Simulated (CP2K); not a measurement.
The system is CuCl2.

```
Cu Cl
1.0
     4.52065    0.00000    0.00000
     0.00000    4.52065    0.00000
     0.00000    0.00000    4.31771
Cu Cl
1 2
Direct
  0.00000 0.00000 0.00000
  0.00000 0.50000 0.00000
  0.50000 0.00000 0.00000
```

Measurements of this composition are mostly on another form, of space group No. 12.

Base run:

```yaml
Program: CP2K 2026.2
Functional: SCAN
Potentials_or_basis: POTENTIAL_UZH Cu GTH-SCAN-q11, Cl GTH-SCAN-q7; TZVP-MOLOPT-SCAN-GTH basis
Density_cutoff: 9184 eV
k_mesh: 6 × 6 × 6
Occupations: fermi-dirac, width 0.05 eV
Spin: no spin polarisation
```

Its results: band gap on the k mesh none (metal or under the smearing width); pressure -0.8 GPa.

Q: The run is repeated on the same cell with these changes: functional from SCAN to TASK; ngrids from 4 to 5. What comes out?

A: Band gap on the k mesh none (metal or under the smearing width); pressure 1.7 GPa.

Caveats: the basis of atomic orbitals isn't converged, which shifts pressures, moduli and gaps; an odd number of electrons without spin polarisation forces a metal; a magnetic or distorted state may lie lower; the run has no spin polarisation; semilocal functionals often make such compounds metallic where correlation or magnetic order opens a gap, which also shifts bond lengths; the potentials were made for another functional, which shifts forces and pressure (some runs).

Wall times with 3 atoms in the input: TASK band structure, 65 s; SCAN band structure, 1.8 min. They ran on one thread of Arm Neoverse V2. Launch command: `OMP_NUM_THREADS=1 cp2k.psmp -i cucl2_bands.inp -o cucl2_bands.out`. This isn't a like-for-like benchmark. The hosts were shared, so the times are rough.
